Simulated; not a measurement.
**CaTl: equation of state with PBE**

CaTl:

```
CELL_PARAMETERS angstrom
3.84700 0.00000 0.00000
0.00000 3.84700 0.00000
0.00000 0.00000 3.84700
ATOMIC_POSITIONS crystal
Tl 0.50000 0.50000 0.50000
Ca 0.00000 0.00000 0.00000
```

```json
{"Program": "unnamed code", "Task": "equation of state", "Functional": "PBE", "Potentials or basis": "built-in PAW", "Cutoff": "420 eV", "Density cutoff": "1680 eV", "k mesh": "7 × 7 × 7", "Occupations": "fermi-dirac, width 0.05 eV", "Spin": "no spin polarisation"}
```

| Property | Result |
| --- | --- |
| Equilibrium volume | 29.43 Å³/atom |
| Bulk modulus | 32 GPa |
| Pressure derivative of the bulk modulus | 5.1 |

Energy against volume, from the lowest point:
```csv
volume (Å³/atom),energy (meV/atom)
26.759,29.31
27.328,17.34
27.897,8.78
28.467,3.25
29.036,0.43
29.605,0.00
30.175,1.68
```

All runs of the series together: 7 s on 2 threads of Intel(R) Xeon(R) Processor @ 2.70GHz, on a shared host.

The run has no spin-orbit coupling, so splittings on Tl are missing. Zero-point motion and thermal expansion aren't in these numbers.
